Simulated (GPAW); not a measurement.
Runs of GPAW 26.7.0 on AlN. Symmetry: P6_3mc, No. 186, hexagonal system. Conventional cell: a = 3.113 Å, b = 3.113 Å, c = 4.981 Å, α = 90.00°, β = 90.00°, γ = 120.00°. Al (site symmetry 3m) is surrounded by 4 N at 1.89 Å. N (site symmetry 3m) is surrounded by 4 Al at 1.89 Å. 

```csv
task,level,potentials or basis,cell,k mesh,cutoff (eV),smearing,optimizer,fmax,max steps,response ecut,response k mesh,mesh quality,gap on the mesh (eV),pressure (GPa),relaxed volume (Å³/atom),largest force (eV/Å)
relaxation of cell and atoms,r2SCAN,"GPAW PAW data sets (gpaw-data 1.2.1), pw",relaxed,7 × 7 × 4,800,fermi-dirac 0.05 eV,BFGS,0.01 eV/Å,100,-,-,not flagged,(c),0.0,10.43,0.01
dielectric tensor,LDA,"the program's PAW data sets (release 1.2.1) made for this functional, pw",as given,8 × 8 × 5,600,fermi-dirac 0.001 eV,-,-,-,80 eV,17 × 17 × 10,not flagged,4.25,-,-,-
relaxation of cell and atoms,BLYP,"PAW data sets generated in the run's folder for this functional, pw",relaxed,7 × 7 × 5,800,fermi-dirac 0.05 eV,BFGS,0.02 eV/Å,60,-,-,not flagged,4.24,-0.1,10.81,-
band structure,BP86,"PAW data sets generated in the run's folder for this functional, pw",as given,7 × 7 × 4,800,fermi-dirac 0.05 eV,-,-,-,-,-,not flagged,(b),4.8,-,0.13
band structure,MS2,"GPAW PAW data sets (gpaw-data 1.2.1), pw",as given,7 × 7 × 4,800,fermi-dirac 0.05 eV,-,-,-,-,-,not flagged,(a),-0.1,-,0.12
band structure,PBE,"PAW data sets generated in the run's folder for this functional, pw",as given,7 × 7 × 4,800,fermi-dirac 0.05 eV,-,-,-,-,-,not flagged,4.23,(d),-,0.13
```

Alike in all rows: no spin polarisation.

Fill in the values left out.

(a) 4.59; (b) 4.31; (c) 4.94; (d) 4.6.

Caveats: an odd mesh through Γ misses points on the zone boundary, where band edges often lie (some runs); the real-space grid changes only in steps as the cell moves (some runs); the PAW data sets were made with another functional, which shifts forces and pressure a little (some runs); the long-wavelength limit can be off by a per cent or two (some runs).

Not every run made on this cell is shown here.

Cost: 6 timed runs behind this (inputs of 4 atoms) needed 38 s to 11 min of wall time each (median 2.6 min), on one thread of various AMD EPYC, Arm Neoverse and Intel Xeon processors. Of these: BP86 band structure, 38 s; PBE band structure, 42 s; BLYP cell relaxation, 2.3 min; r2SCAN cell relaxation, 3 min; MS2 band structure, 3.3 min. Each time covers all that its run computed. The hosts were shared with other jobs.
